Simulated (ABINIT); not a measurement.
Crystal: MnSe.

```xyz
2
Lattice="0.0000 2.7343 2.7343 2.7343 0.0000 2.7343 2.7343 2.7343 0.0000" Properties=species:S:1:pos:R:3 pbc="T T T"
Se    2.7343    2.7343    2.7343
Mn    0.0000    0.0000    0.0000
```

The cell is a database's computed one.

Base run:

```yaml
Program: ABINIT 10.8.3 (patched build)
Functional: LDA
Potentials_or_basis: JTH PAW LDA v2.0
Cutoff: 463 eV
k_mesh: 8 × 8 × 8
Occupations: fermi-dirac, width 0.05 eV
Spin: collinear spin, ferromagnetic start
Starting_moments: "[0.0, 4.0] μB"
```

Its results: band gap on the k mesh none (metal or under the smearing width); net moment 4.65 μB per cell; site moments Se +0.10; Mn +4.06 μB.

**Question.** The run is repeated on the same cell with these changes: k mesh from 8 × 8 × 8 to 6 × 6 × 6. What comes out?

**Answer.** Band gap on the k mesh none (metal or under the smearing width); net moment 4.53 μB per cell; site moments Se +0.08; Mn +3.99 μB.

Caveats: a cell with one magnetic atom can't hold antiferromagnetic order, which such compounds often take; semilocal functionals often make such compounds metallic where correlation or magnetic order opens a gap, which also shifts bond lengths.

Wall times with 2 atoms in the input: LDA single point, 25 s; LDA band structure, 2 min. They ran on one thread of Arm Neoverse V1. Launch command: `abinit run.abi > log 2>&1`. The times give a sense of scale, and aren't a controlled comparison. The hosts were shared with other jobs, which can slow a run.
